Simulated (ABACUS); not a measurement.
# InAs (P6_3mc) in ABACUS: single point with LDA

Aim: the single point of InAs with LDA.

Everything below comes from runs of ABACUS 3.10.1. Logs are shortened: lines on timing, memory, paths and dates and some standing lists are left out, and cuts for length are marked.

## Step 1: Starting point

It takes space group P6_3mc (No. 186, hexagonal). The conventional cell has a = 4.311 Å, b = 4.311 Å, c = 7.089 Å, α = 90.00°, β = 90.00°, γ = 120.00°. In (site symmetry 3m) is surrounded by 4 As at 2.64 to 2.65 Å. As (site symmetry 3m) is surrounded by 4 In at 2.64 to 2.65 Å.

Measurements of this composition are mostly on another form, of space group No. 216.

## Step 2: Single point, LDA

run_abacus.py reads:

```python
"""ABACUS run from a structure file: ASE reads it, the script writes STRU, KPT and INPUT."""
import re
import subprocess
from ase.io import read
from ase.units import Bohr

atoms = read("POSCAR")
atoms = atoms[(-atoms.numbers).argsort(kind="stable")]  # ABACUS lists atoms element by element
pseudo = {'In': 'In.upf', 'As': 'As.upf'}
orbital = {}
magmoms = None
kmesh = [6, 6, 3]
params = {
    'suffix': 'InAs',
    'calculation': 'scf',
    'basis_type': 'pw',
    'pseudo_dir': './',
    'symmetry': 1,
    'dft_functional': 'pz',
    'ecutwfc': 81,
    'pseudo_rcut': 10,
    'nspin': 1,
    'nbands': 40,
    'ks_solver': 'dav',
    'smearing_method': 'fd',
    'smearing_sigma': 0.00367493,
    'scf_thr': 1e-08,
    'scf_nmax': 100,
    'mixing_type': 'broyden',
    'mixing_beta': 0.7,
    'cal_force': 1,
    'cal_stress': 1,
    'out_chg': 1,
    'kpar': 4,
}

symbols = atoms.get_chemical_symbols()
elements = list(dict.fromkeys(symbols))
lines = ["ATOMIC_SPECIES"] + [f"{e} {atoms.get_masses()[symbols.index(e)]:.4f} {pseudo[e]}" for e in elements]
if orbital:
    lines += ["", "NUMERICAL_ORBITAL"] + [orbital[e] for e in elements]
lines += ["", "LATTICE_CONSTANT", f"{1 / Bohr:.10f}", "", "LATTICE_VECTORS"]
lines += [" ".join(f"{x:.10f}" for x in v) for v in atoms.cell]
lines += ["", "ATOMIC_POSITIONS", "Direct"]
for e in elements:
    lines += ["", e, "0.0", str(symbols.count(e))]
    for i, p in enumerate(atoms.get_scaled_positions(wrap=False)):
        if symbols[i] == e:
            mag = "" if magmoms is None else " mag " + " ".join(str(x) for x in (magmoms[i] if isinstance(magmoms[i], list) else [magmoms[i]]))
            lines.append(" ".join(f"{x:.10f}" for x in p) + " 1 1 1" + mag)
open("STRU", "w").write("\n".join(lines) + "\n")
open("KPT", "w").write("K_POINTS\n0\nGamma\n%d %d %d 0 0 0\n" % tuple(kmesh))
open("INPUT", "w").write("INPUT_PARAMETERS\n" + "".join(f"{k:<20s}{v}\n" for k, v in params.items()))

done = subprocess.run(['mpirun', '-np', '4', 'abacus'])
if done.returncode:
    raise SystemExit(done.returncode)
log = open("OUT.InAs/running_scf.log").read()
print("final energy (eV):", re.findall(r"FINAL_ETOT_IS (\S+)", log))
```

POSCAR reads:

```
InAs
1.0
    4.3113997005      0.0000000000      0.0000000000
   -2.1556998503      3.7337816665      0.0000000000
    0.0000000000      0.0000000000      7.0887855800
In As
2 2
Direct
    0.3333333333      0.6666666667      0.0005881400
    0.6666666667      0.3333333333      0.5005881400
    0.3333333333      0.6666666667      0.3749118600
    0.6666666667      0.3333333333      0.8749118600
```

Potentials or basis: PseudoDojo NC SR 0.4.1 LDA standard, plane waves.

The run is started by

```console
OMP_NUM_THREADS=1 python run_abacus.py > log
```

running log:

```text
ABACUS v3.10.1

               Atomic-orbital Based Ab-initio Computation at UStc

 ------------------------------------------------------------------------------------

 READING GENERAL INFORMATION
                           global_out_dir = OUT.InAs/
                           global_in_card = INPUT
                               pseudo_dir = ./
                              orbital_dir =
                                    DSIZE = 4
                                    GSIZE = 1

 READING UNITCELL INFORMATION
                                    ntype = 2
                  lattice constant (Bohr) = 1.88973
              lattice constant (Angstrom) = 1

 READING ATOM TYPE 1
                               atom label = In
                      L=0, number of zeta = 1
                      L=1, number of zeta = 1
                      L=2, number of zeta = 1
             number of atom for this type = 2

 READING ATOM TYPE 2
                               atom label = As
                      L=0, number of zeta = 1
                      L=1, number of zeta = 1
                      L=2, number of zeta = 1
             number of atom for this type = 2

                        TOTAL ATOM NUMBER = 4
DIRECT COORDINATES
    atom                   x                   y                   z     mag                  vx                  vy                  vz
taud_In1            0.3333333333        0.6666666667        0.0005881400  0.0000        0.0000000000        0.0000000000        0.0000000000
taud_In2            0.6666666667        0.3333333333        0.5005881400  0.0000        0.0000000000        0.0000000000        0.0000000000
taud_As1            0.3333333333        0.6666666667        0.3749118600  0.0000        0.0000000000        0.0000000000        0.0000000000
taud_As2            0.6666666667        0.3333333333        0.8749118600  0.0000        0.0000000000        0.0000000000        0.0000000000

                          Volume (Bohr^3) = 770.08
                             Volume (A^3) = 114.114

 Lattice vectors: (Cartesian coordinate: in unit of a_0)
              +4.3114                  +0                  +0
              -2.1557            +3.73378                  +0
                   +0                  +0            +7.08879
 Reciprocal vectors: (Cartesian coordinate: in unit of 2 pi/a_0)
            +0.231943           +0.133912                  -0
                   -0           +0.267825                  -0
                   +0                  -0           +0.141068
 The esolver type has been set to : ksdft_pw

                PAO radial cut off (Bohr) = 10

 Read in pseudopotential file is In.upf
                     pseudopotential type = NC
          exchange-correlation functional = SLAPWNOGXNOGC
                 nonlocal core correction = 1
                        valence electrons = 13
                                     lmax = 2
                           number of zeta = 3
                     number of projectors = 6
                           L of projector = 0
                           L of projector = 0
                           L of projector = 1
                           L of projector = 1
                           L of projector = 2
                           L of projector = 2
 XC functional updated to : pz
          exchange-correlation functional = PZ
                PAO radial cut off (Bohr) = 10

 Read in pseudopotential file is As.upf
                     pseudopotential type = NC
          exchange-correlation functional = SLAPWNOGXNOGC
                 nonlocal core correction = 1
                        valence electrons = 15
                                     lmax = 2
                           number of zeta = 3
                     number of projectors = 6
                           L of projector = 0
                           L of projector = 0
                           L of projector = 1
                           L of projector = 1
                           L of projector = 2
                           L of projector = 2
 XC functional updated to : pz
          exchange-correlation functional = PZ
     initial pseudo atomic orbital number = 36

 SETUP THE ELECTRONS NUMBER
            electron number of element In = 13
      total electron number of element In = 26
            electron number of element As = 15
      total electron number of element As = 30
            AUTOSET number of electrons:  = 56
                           occupied bands = 28
                                   NBANDS = 40
                                   NLOCAL = 36

%%%%%%%%%%%%%%%%%%%%%%%%%%%%%%%%%%%%%%%%%%%%%%%%%%%%%%%%%%%%%%%%%%%%%%%%%%%%%%%%%%%%%%%%%%%%%%%%%%%%%%%%%%
 Warning: the number of valence electrons in pseudopotential > 3 for In: [Kr] 4d10 5s2 5p1
 Warning: the number of valence electrons in pseudopotential > 5 for As: [Ar] 3d10 4s2 4p3
 Pseudopotentials with additional electrons can yield (more) accurate outcomes, but may be less efficient.
 If you're confident that your chosen pseudopotential is appropriate, you can safely ignore this warning.
%%%%%%%%%%%%%%%%%%%%%%%%%%%%%%%%%%%%%%%%%%%%%%%%%%%%%%%%%%%%%%%%%%%%%%%%%%%%%%%%%%%%%%%%%%%%%%%%%%%%%%%%%%

 SETUP THE PLANE WAVE BASIS
 energy cutoff for charge/potential (unit:Ry) = 324
[... 77 lines left out ...]
(for reciprocal lattice: )
                             BRAVAIS TYPE = 4
                     BRAVAIS LATTICE NAME = 04. Hexagonal cell
                                    ibrav = 4
                       right hand lattice = 1
(for k-lattice: )
                             BRAVAIS TYPE = 4
                     BRAVAIS LATTICE NAME = 04. Hexagonal cell
                                    ibrav = 4
                       right hand lattice = 1
                        ROTATION MATRICES = 24
                               nkstot_ibz = 14
K-POINTS REDUCTION ACCORDING TO SYMMETRY
     IBZ    DIRECT_X    DIRECT_Y    DIRECT_Z  WEIGHT  ibz2bz
       1  0.00000000  0.00000000  0.00000000  0.0093       0
       2 -0.16666667  0.16666667  0.00000000  0.0556       1
       3 -0.33333333  0.33333333  0.00000000  0.0556       2
       4  0.50000000  0.50000000  0.00000000  0.0278       3
       5 -0.16666667  0.33333333  0.00000000  0.0556       7
       6  0.50000000  0.33333333  0.00000000  0.1111       8
       7  0.33333333  0.33333333  0.00000000  0.0185      14
       8  0.00000000  0.00000000  0.33333333  0.0185      36
       9 -0.16666667  0.16666667  0.33333333  0.1111      37
      10 -0.33333333  0.33333333  0.33333333  0.1111      38
      11  0.50000000  0.50000000  0.33333333  0.0556      39
      12 -0.16666667  0.33333333  0.33333333  0.1111      43
      13  0.50000000  0.33333333  0.33333333  0.2222      44
      14  0.33333333  0.33333333  0.33333333  0.0370      50

                               nkstot now = 14
[... K-POINTS DIRECT COORDINATES: 14 rows ...]

           k-point number in this process = 4
       minimum distributed K point number = 3
[... stars of the k points ...]

[... K-POINTS CARTESIAN COORDINATES: 4 rows ...]

[... K-POINTS DIRECT COORDINATES: 4 rows ...]

 SETUP PLANE WAVES FOR WAVE FUNCTIONS
     energy cutoff for wavefunc (unit:Ry) = 81
              fft grid for wave functions = [ 48, 48, 80 ]
                    number of plane waves = 12161
                         number of sticks = 433

 PARALLEL PW FOR WAVE FUNCTIONS
     PROC   COLUMNS(POT)             PW
        1            433          12161
 --------------- sum -------------------
        1            433          12161

 SETUP NONLOCAL PSEUDOPOTENTIALS IN PLANE WAVE BASIS
 In non-local projectors:
 projector 1 L=0
 projector 2 L=0
 projector 3 L=1
 projector 4 L=1
 projector 5 L=2
 projector 6 L=2
 As non-local projectors:
 projector 1 L=0
 projector 2 L=0
 projector 3 L=1
 projector 4 L=1
 projector 5 L=2
 projector 6 L=2
      TOTAL NUMBER OF NONLOCAL PROJECTORS = 72

 Init Non-Local PseudoPotential table :
 Init Non-Local-Pseudopotential done.

                                     npwx = 9513

 Make real space PAO into reciprocal space.
       max mesh points in Pseudopotential = 1001
     dq(describe PAO in reciprocal space) = 0.01
                                    max q = 1084

 number of pseudo atomic orbitals for In is 3
WARNING: norm of atomic wavefunction # 2 of atomic type In is 0.999993, renormalized
WARNING: norm of atomic wavefunction # 3 of atomic type In is 0.998561, renormalized

 number of pseudo atomic orbitals for As is 3
WARNING: norm of atomic wavefunction # 3 of atomic type As is 0.999966, renormalized

 -------------------------------------------
 SELF-CONSISTENT
 -------------------------------------------
                                 init_chg = atomic

 PW ALGORITHM --------------- ION=   1  ELEC=   1--------------------------------

 Notice: Threshold on eigenvalues was too large.
 hsover_error=0.56 > DRHO=0.13189
 Origin diag ethr = 0.01
 New diag ethr = 0.000235517

 Density error is 0.130156163127
                          Error Threshold = 0.000235517243621
----------------------------------------------------------
     Energy           Rydberg                 eV
----------------------------------------------------------
 E_KohnSham     -688.8556848631      -9372.3624138304
 E_Harris       -686.9333045393      -9346.2070877038
 E_Fermi        0.5049868527         6.8706986114
----------------------------------------------------------
[... 75 lines left out ...]
 Density error is 2.77153356961e-10
                          Error Threshold = 1.98887421489e-11
----------------------------------------------------------
     Energy           Rydberg                 eV
----------------------------------------------------------
 E_KohnSham     -688.8849675168      -9372.7608247729
 E_KS(sigma->0) -688.8849044901      -9372.7599672505
 E_Harris       -688.8850526034      -9372.7619824360
 E_band         -47.8798330141       -651.4385482809
 E_one_elec     -362.2488040035      -4928.6478281328
 E_Hartree      212.1795115937       2886.8503565315
 E_xc           -172.3103329640      -2344.4023525878
 E_Ewald        -366.5052160895      -4986.5592855390
 E_entropy(-TS) -0.0001260534        -0.0017150449
 E_descf        0.0000000000         0.0000000000
 E_exx          0.0000000000         0.0000000000
 E_Fermi        0.5454598050         7.4213613784
----------------------------------------------------------

 charge density convergence is achieved
 final etot is -9372.7608248 eV
 EFERMI = 7.4213613784 eV

 STATE ENERGY(eV) AND OCCUPATIONS    NSPIN == 1
 1/4 kpoint (Cartesian) = 0.0000 0.0000 0.0000 (9513 pws)
       1       -27.7587      0.0185185
       2       -27.7587      0.0185185
       3       -27.7565      0.0185185
       4       -27.7565      0.0185185
       5       -27.7565      0.0185185
       6       -27.7565      0.0185185
[... 158 lines left out ...]
      39        16.7148    1.05439e-82
      40        17.9199        0.00000

------------------------------------------------------------------------------------------
 TOTAL-FORCE (eV/Angstrom)
------------------------------------------------------------------------------------------
                       In1         0.0000000000         0.0000000000         0.0072515461
                       In2         0.0000000000         0.0000000000         0.0072515461
                       As1         0.0000000000         0.0000000000        -0.0072515461
                       As2         0.0000000000         0.0000000000        -0.0072515461
------------------------------------------------------------------------------------------

----------------------------------------------------------------
 TOTAL-STRESS (KBAR)
----------------------------------------------------------------
       -23.4953965578        -0.0000000003         0.0000000000
        -0.0000000003       -23.4953965578         0.0000000000
        -0.0000000000         0.0000000000       -24.0455174267
----------------------------------------------------------------
 TOTAL-PRESSURE: -23.678770 KBAR

 --------------------------------------------
 !FINAL_ETOT_IS -9372.7608247729276627 eV
 --------------------------------------------
```

It took 26 s on 4 MPI ranks of AMD EPYC 9R14 (Zen 4), shared host; peak memory 0.8 GiB.

Results:

```
Free energy            : -9372.7608 eV
Pressure               : -2.4 GPa
Largest force          : 0.007 eV/Å
Band gap on the k mesh : none (metal or under the smearing width)
```

Forces in eV/Å, atoms in the order of the input:
```
In   0.000  0.000  0.007
In   0.000  0.000  0.007
As   0.000  0.000 -0.007
As   0.000  0.000 -0.007
```

Caveat: this crystal is a semiconductor, whose small gap the functional closes, so the metal is an error of the method.
